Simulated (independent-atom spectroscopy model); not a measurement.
k-ratios are calculated against notional pure-element standards by Monte Carlo with 8000 tracks; absorption is included, secondary fluorescence is not, and H to Be give no line.

Q: At 15 keV and take-off angle 40° a compound of density 9.775 g/cm³ gives the k-ratios Ho Lα 0.569, Ag Lα 0.361. It holds only these elements. What is its simplest formula?

A: The composition follows by iterating the matrix correction: HoAg, with mass fractions Ho 60.5 %, Ag 39.5 %. The matrix corrections, mass fraction over k-ratio, are Ho 1.06, Ag 1.10; the escaping fractions of the generated X-rays are Ho 0.95, Ag 0.77.

Run: 0.58 s of CPU time on 1 thread of Intel(R) Xeon(R) Processor @ 2.60GHz (shared host), peak memory 0.87 GiB. The time includes the standards where they had not yet been cached.
